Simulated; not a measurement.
Wanted: the native input for a run.

* Task: relaxation of cell and atoms
* Functional: PBEsol
* Potentials or basis: built-in PAW
* Cutoff: 420 eV (not typed: the program's choice for these potentials)
* k mesh: 8 × 8 × 8
* Occupations: fermi-dirac, width 0.05 eV
* Spin: no spin polarisation

The system is GaGeTe.

```
Te Ge Ga
1.0
     2.03608    1.17553   12.00491
    -2.03608    1.17553   12.00491
     0.00000   -2.35107   12.00491
Te Ge Ga
2 2 2
Cartesian
  0.0000 0.0000 31.9222
  0.0000 0.0000 4.0925
  0.0000 0.0000 24.4095
  0.0000 0.0000 11.6053
  0.0000 0.0000 26.8456
  0.0000 0.0000 9.1691
```

The cell is a database's computed one.

These files were run (other wordings do the same):

input.yaml

```yaml
crystal:
  lattice:
    - [2.0360825463, 1.1755328062, 12.0049082522]
    - [-2.0360825463, 1.1755328062, 12.0049082522]
    - [0.0, -2.3510656124, 12.0049082522]
  atoms:
    - { symbol: Te, position: [0.88636525, 0.88636525, 0.88636525] }
    - { symbol: Te, position: [0.11363475, 0.11363475, 0.11363475] }
    - { symbol: Ge, position: [0.67776313, 0.67776313, 0.67776313] }
    - { symbol: Ge, position: [0.32223687, 0.32223687, 0.32223687] }
    - { symbol: Ga, position: [0.74540703, 0.74540703, 0.74540703] }
    - { symbol: Ga, position: [0.25459297, 0.25459297, 0.25459297] }
hamiltonian:
  xc: pbesol
  pseudopotentials: { kind: paw }
kpoints:
  mp_grid: { grid: [8, 8, 8] }
scf:
  occupations: { method: fermi_dirac, width: 0.05 }
output:
  forces: true
  stress: true
  eigenvalues: true
relax:
  f_tol: 0.01
  max_steps: 40
  cell: { stress_tol: 0.05 }
```

Potentials or basis: built-in PAW.

Launch:

```bash
$ dft run input.yaml --threads 2 --pin off --max-ram 5632MiB --backend cpu --events-out ev --progress --plain --runs-dir out
```

It gave:

```json
{
  "Relaxed volume": "27.55 Å³/atom",
  "Relaxed cell": "a = 11.863 Å, b = 11.863 Å, c = 11.863 Å, α = 19.66°, β = 19.66°, γ = 19.66°",
  "Space group after relaxing (to 0.05 Å)": "R-3m (No. 166)",
  "Energy gained by relaxing": "2.6 meV/atom",
  "Ionic steps": "6",
  "Pressure after relaxing": "0.0 GPa",
  "Band gap on the k mesh": "0.10 eV, direct"
}
```

Caveat: the plane-wave basis is chosen anew once the cell has moved, so the energies of steps on either side of that aren't comparable; spin-orbit coupling is left out, which moves the levels of the heavy elements; the PAW data sets come from PBE, with cores solved anew for the run's functional, which leaves a small shift of forces and pressure.

It took 99 s on 2 threads of AMD EPYC 7R13 Processor (Zen 3), with other jobs on the host, peak memory 0.82 GiB.
